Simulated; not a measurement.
## CrSBr under changes of volume

One of the cells (23.554 Å³/atom); the others are scaled copies at fixed shape and fractional positions:

```
Br Cr S
1.0
     3.54046    0.00000    0.00000
     0.00000    4.75547    0.00000
     0.00000    0.00000    8.39404
Br Cr S
2 2 2
Direct
  0.50000 0.50000 0.33404
  0.00000 0.00000 0.66596
  0.00000 0.50000 0.12126
  0.50000 0.00000 0.87874
  0.00000 0.00000 0.07050
  0.50000 0.50000 0.92950
```

The cell is a database's computed one.

```yaml
Program: an electronic-structure code
Functional: PBEsol
Potentials_or_basis: all-electron LAPW, scalar-relativistic
Cutoff: 280 eV (chosen from the basis error)
Basis_error_allowed: 0.001 eV/atom
k_mesh: 8 × 6 × 3
Occupations: fermi-dirac, width 0.05 eV
Spin: collinear spin, ferromagnetic start
Starting_moments: "[0.0, 0.0, 3.0, 3.0, 0.0, 0.0] μB"
```

```csv
volume (Å³/atom),energy over the lowest point (meV/atom),pressure (GPa),gap on the mesh (eV),largest force (eV/Å)
22.141,1.66,1.4,0.37,0.262
22.612,0.00,-0.2,0.35,0.101
23.083,2.74,-1.6,0.34,0.225
23.554,?,?,?,?
24.026,19.62,-4.0,0.30,0.446
24.497,32.96,-5.0,0.28,0.555
24.968,49.06,-5.9,0.26,0.681
```

What does the run at 23.554 Å³/atom give?

Energy over the lowest point 9.42 meV/atom; pressure -2.9 GPa; gap on the mesh 0.32 eV; largest force 0.340 eV/Å.

Worked out: A Birch-Murnaghan fit of order 3 (a polynomial in V^(-2/3)) to the other rows has its minimum at 22.55 Å³/atom with B0 = V·E''(V) = 73 GPa and B' = 4.5 at fixed shape and positions, which overstates the stiffness. It gives 9.42 meV/atom at 23.554 Å³/atom, against the run's 9.42, and -dE/dV = -2.9 GPa, against -2.9. A straight line through the other rows of the gap, of slope -0.909 eV per unit of ln V (its deformation potential), gives 0.32 eV, against the run's 0.32.

Energies are extrapolated to zero smearing.

Caveats: an odd mesh through Γ misses points on the zone boundary, where band edges often lie; only a ferromagnetic start was run, and an antiferromagnetic order may lie lower in energy. Spin-orbit coupling on Br is left out.

Cost: 7 timed runs behind this (PBEsol single point; inputs of 6 atoms) took 2.7 to 4 min of wall time each (median 3.5 min), on 4 threads of AMD EPYC 7571. Launch command: `dft run input.yaml --threads 4 --pin off --max-ram 14336MiB --backend cpu --events-out ev --progress --plain --runs-dir out`. The hosts were shared, and the program was a development build.
